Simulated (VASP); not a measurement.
# Ni (Fm-3m) in VASP: settings compared

One crystal, Ni, is run at these levels: PBEsol, RPBE; tasks: relaxation of cell and atoms.

All numbers are computed with VASP 6.6.1; they aren't measurements. Logs are shortened: lines on timing, memory, paths and dates and some standing lists are left out, and cuts for length are marked.

**1. The structure**

It takes space group Fm-3m (No. 225, cubic). The conventional cell has a = 3.551 Å, b = 3.551 Å, c = 3.551 Å, α = 90.00°, β = 90.00°, γ = 90.00°. Ni (site symmetry m-3m) has 12 Ni at 2.51 Å as nearest neighbours.

**2. Relaxation of cell and atoms, PBEsol, collinear spin, ferromagnetic start**

INCAR

```
  PREC = Accurate
  ENCUT = 480
  EDIFF = 1E-7
  ISMEAR = 0
  SIGMA = 0.1
  LREAL = False
  LASPH = True
  NELM = 100
  ALGO = Normal
  ISIF = 3
  LWAVE = False
  LCHARG = False
  ISPIN = 2
  MAGMOM = 1
  LORBIT = 11
  LMAXMIX = 4
  GGA = PS
  IBRION = 2
  NSW = 90
  EDIFFG = -0.005
```

KPOINTS

```
Automatic mesh
0
Gamma
  20 20 20
```

POSCAR

```
Ni
1.0
    0.0000000000      1.7756500000      1.7756500000
    1.7756500000      0.0000000000      1.7756500000
    1.7756500000      1.7756500000      0.0000000000
Ni
1
Direct
    0.0000000000      0.0000000000      0.0000000000
```

Potentials or basis: VASP PAW PBE potentials, release 64 (Ni).

On the command line:

```bash
cat potpaw_PBE.64/Ni/POTCAR > POTCAR
mpirun -np 1 vasp_std > vasp.out
```

OUTCAR:

```text
PREC = Accurate
   ENCUT = 480
   EDIFF = 1E-7
   ISMEAR = 0
   LREAL = False
   LASPH = True
   NELM = 100
   ISIF = 3
   ISPIN = 2
   LORBIT = 11
   GGA = PS
   IBRION = 2
   NSW = 90
   EDIFFG = -0.005

 ion  position               nearest neighbor table
   1  0.000  0.000  0.000-

  LATTYP: Found a face centered cubic cell.
 ALAT       =     3.5513000000

  Lattice vectors:

 A1 = (   0.0000000000,   1.7756500000,   1.7756500000)
 A2 = (   1.7756500000,   0.0000000000,   1.7756500000)
 A3 = (   1.7756500000,   1.7756500000,   0.0000000000)

Analysis of symmetry for initial positions (statically):
=====================================================================
 Subroutine PRICEL returns:
 Original cell was already a primitive cell.

 Routine SETGRP: Setting up the symmetry group for a
 face centered cubic supercell.

 Subroutine GETGRP returns: Found 48 space group operations
 (whereof 48 operations were pure point group operations)
 out of a pool of 48 trial point group operations.

The static configuration has the point symmetry O_h .

Analysis of symmetry for dynamics (positions and initial velocities):
=====================================================================
 Subroutine PRICEL returns:
 Original cell was already a primitive cell.

 Routine SETGRP: Setting up the symmetry group for a
 face centered cubic supercell.

 Subroutine GETGRP returns: Found 48 space group operations
 (whereof 48 operations were pure point group operations)
 out of a pool of 48 trial point group operations.

The dynamic configuration has the point symmetry O_h .

Analysis of structural, dynamic, and magnetic symmetry:
=====================================================================
 Subroutine PRICEL returns:
 Original cell was already a primitive cell.

 Routine SETGRP: Setting up the symmetry group for a
 face centered cubic supercell.

 Subroutine GETGRP returns: Found 48 space group operations
 (whereof 48 operations were pure point group operations)
 out of a pool of 48 trial point group operations.

The overall configuration has the point symmetry O_h .

 Subroutine INISYM returns: Found 48 space group operations
 (whereof 48 operations are pure point group operations),
 and found     1 'primitive' translations

----------------------------------------------------------------------------------------

                                     Primitive cell

  volume of cell :      11.1970

  direct lattice vectors                    reciprocal lattice vectors
     0.000000000  1.775650000  1.775650000    -0.281587024  0.281587024  0.281587024
     1.775650000  0.000000000  1.775650000     0.281587024 -0.281587024  0.281587024
     1.775650000  1.775650000  0.000000000     0.281587024  0.281587024 -0.281587024

  length of vectors
     2.511148312  2.511148312  2.511148312     0.487723033  0.487723033  0.487723033

  position of ions in fractional coordinates (direct lattice)
     0.000000000  0.000000000  0.000000000

  ion indices of the primitive-cell ions
   primitive index   ion index
                 1           1

----------------------------------------------------------------------------------------

 KPOINTS: Automatic mesh

Automatic generation of k-mesh.
 Grid dimensions read from file:
 generate k-points for:   20   20   20

 Generating k-lattice:

  Cartesian coordinates                     Fractional coordinates (reciprocal lattice)
    -0.014079351  0.014079351  0.014079351     0.050000000  0.000000000  0.000000000
     0.014079351 -0.014079351  0.014079351     0.000000000  0.050000000  0.000000000
     0.014079351  0.014079351 -0.014079351     0.000000000  0.000000000  0.050000000

  Length of vectors
     0.024386152  0.024386152  0.024386152

  Shift w.r.t. Gamma in fractional coordinates (k-lattice)
     0.000000000  0.000000000  0.000000000

 Subroutine IBZKPT returns following result:
 ===========================================

 Found    256 irreducible k-points:

 Following reciprocal coordinates:
            Coordinates               Weight
  0.000000  0.000000  0.000000      1.000000
  0.050000  0.000000  0.000000      8.000000
  0.100000  0.000000  0.000000      8.000000
  0.150000  0.000000  0.000000      8.000000
  0.200000  0.000000  0.000000      8.000000
  0.250000  0.000000  0.000000      8.000000
[... 16 lines left out ...]
 -0.400000  0.050000  0.000000     24.000000
 -0.350000  0.050000  0.000000     24.000000
 [... further k-points ...]
   k-points           NKPTS =    256   k-points in BZ     NKDIM =    256   number of bands    NBANDS=     10
   number of dos      NEDOS =    301   number of ions     NIONS =      1
   total plane-waves  NPLWV =   5832
   dimension x,y,z NGX =    18 NGY =   18 NGZ =   18
   dimension x,y,z NGXF=    36 NGYF=   36 NGZF=   36
   ions per type =               1
   NGX,Y,Z   is equivalent  to a cutoff of  11.92, 11.92, 11.92 a.u.
   NGXF,Y,Z  is equivalent  to a cutoff of  23.83, 23.83, 23.83 a.u.
 SYSTEM =  unknown system
   PREC   = accura    normal or accurate (medium, high low for compatibility)
   ISTART =      0    job   : 0-new  1-cont  2-samecut
   ICHARG =      2    charge: 1-file 2-atom 10-const
   ISPIN  =      2    spin polarized calculation?
   LNONCOLLINEAR =      F non collinear calculations
   LSORBIT =      F    spin-orbit coupling
   LASPH  =      T    aspherical Exc in radial PAW
   ENCUT  =  480.0 eV  35.28 Ry    5.94 a.u.   4.49  4.49  4.49*2*pi/ulx,y,z
   NELM   =    100;   NELMIN=  2; NELMDL= -5     # of ELM steps
   EDIFF  = 0.1E-06   stopping-criterion for ELM
   LREAL  =      F    real-space projection
   EDIFFG = -.5E-02   stopping-criterion for IOM
   NSW    =     90    number of steps for IOM
   IBRION =      2    ionic relax: 0-MD 1-quasi-New 2-CG
   NFREE  =      1    steps in history (QN), initial steepest desc. (CG)
   ISIF   =      3    stress and relaxation
   ISYM   =      2    0-nonsym 1-usesym 2-fastsym
   POTIM  = 0.5000    time-step for ionic-motion
   TEBEG  =    0.0;   TEEND  =   0.0 temperature during run
   PSTRESS=    0.0 pullay stress
   NELECT =      10.0000    total number of electrons
   NUPDOWN=      -1.0000    fix difference up-down
   EMIN   =  10.00;   EMAX   =-10.00  energy-range for DOS
   EFERMI =   0.00;   METHOD = LEGACY
   ISMEAR =     0;   SIGMA  =   0.10  broadening in eV -4-tet -1-fermi 0-gaus
   EFERMI_NEDOS =   21; number of points for ismear=-14 and -15
   IALGO  =     38    algorithm
   IMIX   =      4    mixing-type and parameters
     AMIX     =   0.40;   BMIX     =  1.00
     AMIX_MAG =   1.60;   BMIX_MAG =  1.00
  volume/ion in A,a.u.               =      11.20        75.56
  Fermi-wavevector in a.u.,A,eV,Ry     =   1.576549  2.979246 33.817371  2.485507
  Thomas-Fermi vector in A             =   2.677365
   LORBIT       =     11    0 simple, 1 ext, 2 COOP (PROOUT), +10 PAW based schemes
   GGA     = PS    functional components
   LHFCALC =     F    Hartree Fock is set to
   AEXX    =    0.0000 exact exchange contribution
   IVDW    =     0    specifies the selected vdW correction
   LEPSILON=     F    determine dielectric tensor
   LRPA    =     F    only Hartree local field effects (RPA)
 conjugate gradient relaxation of ions
 spin polarized calculation
 Gauss-broadening in eV      SIGMA  =   0.10
  energy-cutoff  :      480.00
  volume of cell :       11.20
 maximum number of plane-waves:       283
 NGX is ok and might be reduce to    18
   NGX =  9   NGY =  9   NGZ =  9

--------------------------------------- Ionic step        1  -------------------------------------------

 number of electron      10.0000008 magnetization       0.6339615

 Free energy of the ion-electron system (eV)
  ---------------------------------------------------
  ext. energy  EPLUGINS =         0.00000000
  ---------------------------------------------------
  free energy    TOTEN  =        -6.10063674 eV

  energy without entropy =       -6.09133609  energy(sigma->0) =       -6.09598642

------------------------ aborting loop because EDIFF is reached ----------------------------------------

  FORCE on cell =-STRESS in cart. coord.  units (eV):
  Direction    XX          YY          ZZ          XY          YZ          ZX
  --------------------------------------------------------------------------------------
  -------------------------------------------------------------------------------------
  Total       -1.0020444     -1.0020444     -1.0020444      0.0000000      0.0000000     -0.0000000
  in kB     -143.3822765   -143.3822765   -143.3822765      0.0000000      0.0000000     -0.0000000
  external PRESSURE =    -143.3822765 kB  Pullay stress =       0.0000000 kB
[... 20 lines left out ...]
  energy  without entropy=       -6.0913360895  energy(sigma->0) =       -6.09598642

--------------------------------------- Ionic step        2  -------------------------------------------

 number of electron      10.0000001 magnetization       0.6120002

 E-fermi :  10.9938     XC(G=0): -14.1632

 val. band max:       10.9913905491   @ k =   0.4500   0.1500   0.0500
 cond. band min:      10.9972106925   @ k =   0.3500   0.2500   0.0500
 fundamental gap:      0.0058201434
 Fermi energy:        10.9938394319

 spin component 1

 k-point     1 :       0.0000    0.0000    0.0000
  band No.  band energies     occupation
      1       1.0626      1.00000
      2       8.2392      1.00000
      3       8.2392      1.00000
      4       8.2392      1.00000
      5       9.6239      1.00000
      6       9.6239      1.00000
      7      35.6968      0.00000
      8      40.4920      0.00000
      9      40.4920      0.00000
     10      40.4920      0.00000
[... 752 lines left out ...]
  energy  without entropy=       -6.1315086683  energy(sigma->0) =       -6.13575301

--------------------------------------- Ionic step        6  -------------------------------------------

 number of electron       9.9999994 magnetization       0.6227643

 Free energy of the ion-electron system (eV)
  ---------------------------------------------------
  ext. energy  EPLUGINS =         0.00000000
  ---------------------------------------------------
  free energy    TOTEN  =        -6.14000216 eV

  energy without entropy =       -6.13152251  energy(sigma->0) =       -6.13576233

 E-fermi :   9.8680     XC(G=0): -13.7166

 val. band max:        9.8676813521   @ k =  -0.4000   0.2500   0.0000
 cond. band min:       9.8692456878   @ k =   0.4000   0.0000   0.0000
 fundamental gap:      0.0015643357
 Fermi energy:         9.8680104567

 spin component 1

 k-point     1 :       0.0000    0.0000    0.0000
  band No.  band energies     occupation
      1       0.4752      1.00000
      2       7.3172      1.00000
      3       7.3172      1.00000
      4       7.3172      1.00000
      5       8.5675      1.00000
      6       8.5675      1.00000
      7      33.9631      0.00000
      8      38.1718      0.00000
      9      38.1718      0.00000
     10      38.1718      0.00000
[... 643 lines left out ...]
  FREE ENERGIE OF THE ION-ELECTRON SYSTEM (eV)
  ---------------------------------------------------
  free  energy   TOTEN  =        -6.1400021567 eV

  energy  without entropy=       -6.1315225073  energy(sigma->0) =       -6.13576233

 reached required accuracy - stopping structural energy minimisation

 total charge

# of ion       s       p       d       tot
------------------------------------------
    1        0.521   0.547   8.333   9.401

 magnetization (x)

# of ion       s       p       d       tot
------------------------------------------
    1       -0.006  -0.024   0.659   0.628
```

Wall time 1.9 min (1 thread of AMD EPYC 9R14 (Zen 4), shared host); peak memory 0.14 GiB.

What came out:

```yaml
Free_energy: -6.1400 eV
Relaxed_volume: 10.38 Å³/atom
Relaxed_cell: a = 2.449 Å, b = 2.449 Å, c = 2.449 Å, α = 60.00°, β = 60.00°, γ = 60.00°
Space_group_after_relaxing_to_0.05_Å: Fm-3m (No. 225)
Energy_gained_by_relaxing: 39.4 meV/atom
Ionic_steps: 6
Pressure_after_relaxing: 0.0 GPa
Band_gap_on_the_k_mesh: none (metal or under the smearing width)
Net_moment: 0.62 μB per cell
Site_moments: Ni +0.63 μB
Valence_electrons_inside_the_program's_atomic_spheres: Ni 9.40
```

Step by step:
| step | energy change (eV) | largest force (eV/Å) | pressure (GPa) | volume (Å³) |
| --- | --- | --- | --- | --- |
| 1 | 0.0000 | 0.0000 | -14.34 | 11.20 |
| 2 | 0.0027 | 0.0000 | 19.90 | 9.65 |
| 3 | -0.0394 | 0.0000 | -0.19 | 10.39 |
| 4 | -0.0394 | 0.0000 | 0.17 | 10.37 |
| 5 | -0.0394 | 0.0000 | -0.17 | 10.39 |
| 6 | -0.0394 | 0.0000 | 0.02 | 10.38 |

Final structure:
```
CELL_PARAMETERS angstrom
0.00000 1.73140 1.73140
1.73140 0.00000 1.73140
1.73140 1.73140 0.00000
ATOMIC_POSITIONS crystal
Ni 0.00000 0.00000 0.00000
```

Levels at points of the mesh, in eV from the Fermi level:
Spin up:
```tsv
k point	band 2	band 3	band 4	band 5	band 6	band 7	band 8	band 9
(0.00, 0.00, 0.00)	-2.55	-2.55	-2.55	-1.30	-1.30	24.10	28.30	28.30
(0.50, 0.00, 0.00)	-2.54	-2.54	-0.58	-0.58	-0.43	5.98	22.57	25.44
(0.50, 0.50, 0.00)	-4.45	-0.54	-0.43	-0.43	2.42	9.62	15.21	15.21
```
Spin down:
```csv
k point,band 3,band 4,band 5,band 6,band 7,band 8
"(0.00, 0.00, 0.00)",-1.83,-1.83,-0.69,-0.69,23.99,28.30
"(0.50, 0.00, 0.00)",-1.93,-0.46,0.16,0.16,6.41,22.46
"(0.50, 0.50, 0.00)",0.10,0.39,0.39,2.41,9.89,15.24
```

Caveat: the PAW data sets were made with another functional, which shifts forces and pressure a little.

**3. Relaxation of cell and atoms, RPBE, collinear spin, ferromagnetic start**

Changes to INCAR since step 2:

```diff
@@ -1,3 +1,3 @@
   PREC = Accurate
-  ENCUT = 480
+  ENCUT = 600
   EDIFF = 1E-7
@@ -16,3 +16,3 @@
   LMAXMIX = 4
-  GGA = PS
+  GGA = RP
   IBRION = 2
```

KPOINTS is that of step 2.

POSCAR is that of step 2.

Potentials or basis: VASP PAW PBE potentials, release 64 (Ni).

On the command line:

```bash
cat potpaw_PBE.64/Ni/POTCAR > POTCAR
mpirun -np 1 vasp_std > vasp.out
```

Run time: 80 s. Hardware: 1 thread of AMD EPYC 9R14 (Zen 4), shared host; peak memory 0.15 GiB.

Results (log left out):

```yaml
Free_energy: -4.9572 eV
Relaxed_volume: 11.21 Å³/atom
Relaxed_cell: a = 2.512 Å, b = 2.512 Å, c = 2.512 Å, α = 60.00°, β = 60.00°, γ = 60.00°
Space_group_after_relaxing_to_0.05_Å: Fm-3m (No. 225)
Energy_gained_by_relaxing: 0.0 meV/atom
Ionic_steps: 3
Pressure_after_relaxing: 0.0 GPa
Band_gap_on_the_k_mesh: none (metal or under the smearing width)
Net_moment: 0.64 μB per cell
Site_moments: Ni +0.65 μB
Valence_electrons_inside_the_program's_atomic_spheres: Ni 9.25
```

Final structure:
```
Ni
1.0
     0.00000    1.77653    1.77653
     1.77653    0.00000    1.77653
     1.77653    1.77653    0.00000
Ni
1
Direct
  0.00000 0.00000 0.00000
```

Levels at points of the mesh, in eV from the Fermi level:
Spin up:
```tsv
k point	band 2	band 3	band 4	band 5	band 6	band 7	band 8	band 9
(0.00, 0.00, 0.00)	-2.39	-2.39	-2.39	-1.25	-1.25	23.42	27.12	27.12
(0.50, 0.00, 0.00)	-2.36	-2.36	-0.64	-0.64	-0.24	5.46	21.92	24.21
(0.50, 0.50, 0.00)	-4.06	-0.58	-0.53	-0.53	2.44	8.95	14.58	14.58
```
Spin down:
| k point | band 3 | band 4 | band 5 | band 6 | band 7 | band 8 |
| --- | --- | --- | --- | --- | --- | --- |
| (0.00, 0.00, 0.00) | -1.60 | -1.60 | -0.66 | -0.66 | 23.21 | 27.07 |
| (0.50, 0.00, 0.00) | -1.72 | -0.34 | 0.15 | 0.15 | 5.88 | 21.73 |
| (0.50, 0.50, 0.00) | 0.04 | 0.38 | 0.38 | 2.36 | 9.18 | 14.55 |

Caveat: the PAW data sets were made with another functional, which shifts forces and pressure a little.

**4. Relaxation of cell and atoms, PBEsol**

Changes to INCAR since step 3:

```diff
@@ -12,7 +12,3 @@
   LCHARG = False
-  ISPIN = 2
-  MAGMOM = 1
-  LORBIT = 11
-  LMAXMIX = 4
-  GGA = RP
+  GGA = PS
   IBRION = 2
```

KPOINTS is that of step 3.

POSCAR is that of step 3.

On the command line:

```bash
cat potpaw_PBE.64/Ni/POTCAR > POTCAR
mpirun -np 1 vasp_std > vasp.out
```

Run time: 60 s. Hardware: 1 thread of AMD EPYC 9R14 (Zen 4), shared host; peak memory 0.13 GiB.

It converged, with:

```yaml
Free_energy: -6.0945 eV
Relaxed_volume: 10.32 Å³/atom
Relaxed_cell: a = 2.444 Å, b = 2.444 Å, c = 2.444 Å, α = 60.00°, β = 60.00°, γ = 60.00°
Space_group_after_relaxing_to_0.05_Å: Fm-3m (No. 225)
Energy_gained_by_relaxing: 46.0 meV/atom
Ionic_steps: 6
Pressure_after_relaxing: 0.0 GPa
Band_gap_on_the_k_mesh: none (metal or under the smearing width)
```

The path:
| step | energy change (eV) | largest force (eV/Å) | pressure (GPa) | volume (Å³) |
| --- | --- | --- | --- | --- |
| 1 | 0.0000 | 0.0000 | -15.46 | 11.20 |
| 2 | 0.0043 | 0.0000 | 22.21 | 9.54 |
| 3 | -0.0460 | 0.0000 | -0.26 | 10.33 |
| 4 | -0.0460 | 0.0000 | 0.13 | 10.31 |
| 5 | -0.0460 | 0.0000 | -0.12 | 10.32 |
| 6 | -0.0460 | 0.0000 | 0.02 | 10.32 |

Final structure:
```
Ni
1.0
     0.00000    1.72796    1.72796
     1.72796    0.00000    1.72796
     1.72796    1.72796    0.00000
Ni
1
Direct
  0.00000 0.00000 0.00000
```

Levels at points of the mesh, in eV from the Fermi level:
```csv
k point,band 2,band 3,band 4,band 5,band 6,band 7,band 8,band 9
"(0.00, 0.00, 0.00)",-2.00,-2.00,-2.00,-0.79,-0.79,24.28,28.59,28.59
"(0.50, 0.00, 0.00)",-2.05,-2.05,-0.27,0.00,0.00,6.43,22.74,25.78
"(0.50, 0.50, 0.00)",-3.99,-0.01,0.19,0.19,2.61,10.00,15.47,15.47
```

Caveat: the PAW data sets were made with another functional, which shifts forces and pressure a little; the run has no spin polarisation. Spin polarisation is off, so any magnetic state and its effect on volume and gap are missing.

**5. Overview**

| level | spin | cutoff (eV) | gap on the mesh (eV) | pressure (GPa) | moment (μB) | relaxed volume (Å³/atom) |
| --- | --- | --- | --- | --- | --- | --- |
| PBEsol | collinear, ferromagnetic start | 480 | none | 0.0 | 0.62 | 10.38 |
| RPBE | collinear, ferromagnetic start | 600 | none | 0.0 | 0.64 | 11.21 |
| PBEsol | off | 600 | none | 0.0 | - | 10.32 |

Alike in all rows: task relaxation of cell and atoms; potentials or basis VASP PAW PBE potentials, release 64 (Ni); cell relaxed; k mesh 20 × 20 × 20; smearing gaussian 0.1 eV.

Caveats: the PAW data sets were made with another functional, which shifts forces and pressure a little.

Absolute energies hang on the potentials; compare differences alone.
